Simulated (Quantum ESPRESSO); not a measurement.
## Mo2C under changes of volume

One of the cells (12.507 Å³/atom); the others are scaled copies at fixed shape and fractional positions:

```
Mo C
1.0
     3.05605    0.00000    0.00000
    -1.52802    2.64662    0.00000
     0.00000    0.00000    4.63896
Mo C
2 1
Direct
  0.66667 0.33333 0.75023
  0.33333 0.66667 0.24977
  0.00000 0.00000 0.50000
```

The cell comes from a database or a generator and needn't be the stable form of this composition.

| Item | Value |
| --- | --- |
| Program | Quantum ESPRESSO 7.5 |
| Functional | PBE |
| Potentials or basis | SSSP 1.3 efficiency PBE |
| Cutoff | 816 eV |
| Density cutoff | 5987 eV |
| k mesh | 10 × 10 × 6 |
| Occupations | fermi-dirac, width 0.05 eV |
| Spin | no spin polarisation |

| volume (Å³/atom) | energy over the lowest point (meV/atom) | pressure (GPa) | largest force (eV/Å) |
| --- | --- | --- | --- |
| 11.757 | 56.54 | 23.4 | 0.749 |
| 12.007 | 26.26 | 15.4 | 0.500 |
| 12.257 | ? | ? | ? |
| 12.507 | 0.00 | 1.8 | 0.059 |
| 12.757 | 1.77 | -4.0 | 0.137 |
| 13.007 | 12.16 | -9.3 | 0.319 |
| 13.257 | 30.29 | -14.0 | 0.486 |

What does the run at 12.257 Å³/atom give?

Energy over the lowest point 7.80 meV/atom; pressure 8.2 GPa; largest force 0.271 eV/Å.

Worked out: A Birch-Murnaghan fit of order 3 (a polynomial in V^(-2/3)) to the other rows has its minimum at 12.58 Å³/atom with B0 = V·E''(V) = 299 GPa and B' = 4.3 at fixed shape and positions, which overstates the stiffness. It gives 7.81 meV/atom at 12.257 Å³/atom, against the run's 7.80, and -dE/dV = 8.3 GPa, against 8.2.

Energies are extrapolated to zero smearing.

Time and hardware: 7 timed runs behind this (PBE single point; inputs of 3 atoms) took 39 to 41 s of wall time each (median 39 s), on one thread of Arm Neoverse V2. Launch command: `OMP_NUM_THREADS=1 pw.x -in pw.in > pw.out`. The hosts were shared, so the times are rough.
